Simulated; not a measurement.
GaP (started from an entry of an open crystallographic database), relaxed with r2SCAN, was run in a plane-wave code under altered settings. All numbers are computed, without spin polarisation but where a row says otherwise.

```xyz
2
Lattice="0.0000 2.7254 2.7254 2.7254 0.0000 2.7254 2.7254 2.7254 0.0000" Properties=species:S:1:pos:R:3 pbc="T T T"
Ga    0.0000    0.0000    0.0000
P     1.3627    1.3627    1.3627
```

The base run's other keys:
```yaml
kpoints:
  mp_grid: { grid: [4, 4, 4] }
hamiltonian:
  xc: hse06
scf:
  occupations: { method: fixed }
  n_extra_bands: 4
```

It takes 14 iterations with 749 plane waves at 420 eV and 8 k points, and leaves a mean stress of +1.13 GPa. The gap over this mesh is 2.305 eV. It ran on 4 threads of Intel(R) Xeon(R) Platinum 8375C CPU @ 2.90GHz (Ice Lake), with other jobs on the host.

Outcomes, with energy and stress as changes against the base:
```tsv
setting	outcome	ΔF (meV/atom)	Δ mean stress (GPa)	gap on the mesh (eV)	iterations	wall time
PBE hybrid, exx coeff 1.0, omega 0.1 1/Å	converged	–	-4.6	5.886	20	4.4 s
PBE hybrid, exx coeff 1.0, omega 0.2078 1/Å	converged	–	-4.0	4.599	20	4.6 s
PBE hybrid, exx coeff 0.15, omega 0.5 1/Å	converged	–	+1.2	1.792	11	3.5 s
PBE hybrid, exx coeff 0.05, omega 0.5 1/Å	converged	–	+1.6	1.683	9	3.3 s
PBE hybrid, exx coeff 1.5, omega 0.2078 1/Å	refused	–	–	–	–	0.03 s
scf.mixing.ndim: 30	converged	0.0	0.0	2.305	14	3.6 s
```
A dash marks a value that wasn't obtained or can't be compared. Stress is positive in compression. The base took 3.6 s.

- PBE hybrid, exx coeff 1.0, omega 0.1 1/Å. That is 100 % exact exchange, screened with ω = 0.1 1/Å, against HSE06's 25 % screened at 0.208 1/Å. The mean stress moves by -4.6 GPa and the gap on the mesh by +3.582 eV (to 5.886). Totals of different functionals aren't comparable. The program warns that on this mesh the truncation of the exchange isn't bounded, so part of the change can be an error of the mesh.
- PBE hybrid, exx coeff 1.0, omega 0.2078 1/Å. That is 100 % exact exchange, screened with ω = 0.2078 1/Å, against HSE06's 25 % screened at 0.208 1/Å. The mean stress moves by -4.0 GPa and the gap on the mesh by +2.294 eV (to 4.599). Totals of different functionals aren't comparable.
- PBE hybrid, exx coeff 0.15, omega 0.5 1/Å. That is 15 % exact exchange, screened with ω = 0.5 1/Å, against HSE06's 25 % screened at 0.208 1/Å. The mean stress moves by +1.2 GPa and the gap on the mesh by -0.512 eV (to 1.792). Totals of different functionals aren't comparable.
- PBE hybrid, exx coeff 0.05, omega 0.5 1/Å. That is 5 % exact exchange, screened with ω = 0.5 1/Å, against HSE06's 25 % screened at 0.208 1/Å. The mean stress moves by +1.6 GPa and the gap on the mesh by -0.622 eV (to 1.683). Totals of different functionals aren't comparable.
- PBE hybrid, exx coeff 1.5, omega 0.2078 1/Å. It is rejected at once. Error: invalid value for `hamiltonian.xc.exx.coeff`: must be finite and in (0, 1]; got 1.5

Within 1 meV an atom, 0.1 GPa and 0.005 eV of the base stay: scf.mixing.ndim: 30.

The program warns that its thresholds are loose for a hybrid's stress.

The meshes of the hybrids are coarse, so their gaps aren't converged to the digits shown.
